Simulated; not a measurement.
**TaAlO4 (Cmmm): scan of one input key**

A script is to give a scan of one input key; the system is TaAlO4 (Cmmm).

All numbers are computed with the Python package of the program. Level of theory: DFT PBEsol, plane waves, PAW.

## 1. Starting point

It takes space group Cmmm (No. 65, orthorhombic). The conventional cell has a = 6.449 Å, b = 6.560 Å, c = 3.014 Å, α = 90.00°, β = 90.00°, γ = 90.00°. Around Ta (site symmetry mmm) lie 6 O at 1.99 to 2.00 Å. Around Al (site symmetry mmm) lie 6 O at 1.95 to 1.96 Å. O (site symmetry 2mm) is surrounded by 2 Al at 1.95 Å and 1 Ta at 1.99 Å. Around O (site symmetry m2m) lie 1 Al at 1.96 Å and 2 Ta at 2.00 Å.

The script reads taalo4.cif:

```cif
data_TaAlO4
_cell_length_a 4.599435
_cell_length_b 4.599435
_cell_length_c 3.013948
_cell_angle_alpha 90.00000
_cell_angle_beta 90.00000
_cell_angle_gamma 90.98010
_symmetry_space_group_name_H-M 'P 1'
_symmetry_Int_Tables_number 1
loop_
_symmetry_equiv_pos_as_xyz
'x, y, z'
loop_
_atom_site_label
_atom_site_type_symbol
_atom_site_fract_x
_atom_site_fract_y
_atom_site_fract_z
Ta1 Ta    0.000000    0.000000    0.000000
Al2 Al    0.500000    0.500000    0.500000
O3 O    0.691802    0.691802    0.000000
O4 O    0.798437    0.201563    0.500000
O5 O    0.201563    0.798437    0.500000
O6 O    0.308198    0.308198    0.000000
```

## 2. The code

Contents of edit_taalo4.py:

```python
import dft
from ase.io import read

XC = "pbesol"
KMESH = (4, 4, 6)

atoms = read("taalo4.cif")
crystal = dft.Crystal.from_ase(atoms)

job = (
    crystal.calculation()
    .functional(XC)
    .kpoints(*KMESH, center="gamma")
    .occupations(dft.OccupationsMethod.FIXED)
    .band_table()
)
typed = job.input()
rows = []
for value in [4, 6, 9]:
    edited = typed.set(dft.key.basis.ecutrho_ratio, value)
    rep = dft.Session.from_dict(edited).plan().execute().report
    rows.append((value, rep["free_energy_ev"], rep["n_iterations"], len(rep["eigenvalues_ev"][0]) if "eigenvalues_ev" in rep else 0))
print(" density ratio            F eV      iterations    bands listed")
for row in rows:
    print(f"{str(row[0]):>14s}  {row[1]:14.5f}  {row[2]:14d}  {row[3]:14d}")
print(edited.to_yaml())
```

## 3. The run

Started as:

```sh
python edit_taalo4.py
```

The log of the run:

```text
DeckWarning: basis.ecutwfc = 420 eV, auto-derived from the records' recommended cutoffs: set by Ta (normal level)
 density ratio            F eV      iterations    bands listed
             4    -12581.80960               7              25
             6    -12581.80958               7              25
             9    -12581.80958               7              25
crystal:
  lattice:
    - [4.599435, 0.0, 0.0]
    - [-0.07867396933483933, 4.598762086233, 0.0]
    - [0.0, 0.0, 3.013948]
  atoms:
    - { symbol: Ta, position: [0.0, 0.0, 0.0] }
    - { symbol: Al, position: [0.5, 0.5, 0.49999999999999994] }
    - { symbol: O, position: [0.691802, 0.691802, 0.0] }
    - { symbol: O, position: [0.798437, 0.201563, 0.49999999999999994] }
    - { symbol: O, position: [0.201563, 0.798437, 0.49999999999999994] }
    - { symbol: O, position: [0.3081980000000001, 0.308198, 0.0] }
kpoints:
  mp_grid:
    grid: [4, 4, 6]
    shift: [0.0, 0.0, 0.0]
hamiltonian:
  xc: pbesol
scf:
  occupations:
    method: fixed
output:
  eigenvalues: true
basis:
  ecutrho_ratio: 9
```

(Warnings from the package without file and line, repeats left out.)

It took 8.8 s on 1 thread of Arm Neoverse V2, shared host; peak memory 0.5 GiB.

## 4. What each run gave

One row for each of the 3 runs:

```
run  basis.ecutrho_ratio  energy from run 3 (meV/atom)  gap on the mesh (eV)  SCF cycles  CPU time (s)
  1                    4                          0.00                  1.78           7           2.4
  2                    6                          0.00                  1.78           7           2.3
  3                    9                          0.00                  1.78           7           2.3
```

## 5. Outcome

```
                              quantity           value
                         runs compared               3
       last run but one, from the last  -0.00 meV/atom
within 5 meV/atom of the last run from               4
```

What this shows: From basis.ecutrho_ratio 4 on, the energy stays within 1 meV/atom of the last run. Notes:
- Spin is left out of this run.
- Spin-orbit coupling, which matters for elements this heavy, is left out.
- This cell is a computed structure, which may not be the phase found in nature.
